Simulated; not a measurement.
The system is YC2.

```
Y C
1.0
    -1.83855    1.83855    3.09410
     1.83855   -1.83855    3.09410
     1.83855    1.83855   -3.09410
Y C
1 2
Direct
  0.00000 0.00000 0.00000
  0.60490 0.60490 0.00000
  0.39510 0.39510 0.00000
```

```yaml
Program: an electronic-structure code
Task: relaxation of cell and atoms
Functional: PBEsol
Dispersion: D4
Potentials_or_basis: built-in PAW
Cutoff: "420 eV (not typed: the program's choice for these potentials)"
k_mesh: 10 × 10 × 10
Occupations: fermi-dirac, width 0.05 eV
Spin: no spin polarisation
```

At the start: volume 13.95 Å³/atom.

Q: How do energy, volume and symmetry change on relaxing?

A: It ends after 7 steps and the volume is 13.27 Å³/atom (-4.8 %); space group I4/mmm (No. 139, to 0.05 Å).

The path:
```
step  energy change (eV)  largest force (eV/Å)  volume (Å³)
   1              0.0000                0.1560        41.84
   2             -0.0377                0.0078        40.04
   3             -0.0385                0.0028        39.82
   4             -0.0385                0.0008        39.84
   5             -0.0361                0.0010        39.84
   6             -0.0361                0.0021        39.81
   7             -0.0361                0.0021        39.81
```

Final structure:
```cif
data_structure
_symmetry_space_group_name_H-M 'P 1'
_symmetry_Int_Tables_number 1
_cell_length_a 3.9879
_cell_length_b 3.9879
_cell_length_c 3.9879
_cell_angle_alpha 126.303
_cell_angle_beta 126.303
_cell_angle_gamma 79.391
_cell_volume 39.81
loop_
_atom_site_label
_atom_site_type_symbol
_atom_site_fract_x
_atom_site_fract_y
_atom_site_fract_z
_atom_site_occupancy
Y1 Y 0.00000 0.00000 0.00000 1
C1 C 0.60583 0.60583 0.00000 1
C2 C 0.39417 0.39417 0.00000 1
```

Caveat: the plane-wave basis is chosen anew once the cell has moved, so the energies of steps on either side of that aren't comparable; pairwise dispersion overbinds metals, which lowers pressure and volume; the PAW data sets come from PBE, with cores solved anew for the run's functional, which leaves a small shift of forces and pressure.

Run time: the PBEsol+D4 cell relaxation behind this (3 atoms in its input) needed 7.9 s of wall time on 2 threads of Intel Xeon 6975P-C (Granite Rapids), with a peak memory of 0.45 GiB. Launch command: `dft run input.yaml --threads 2 --pin off --max-ram 5632MiB --backend cpu --events-out ev --progress --plain --runs-dir out`. The host was shared, and the program was a development build.
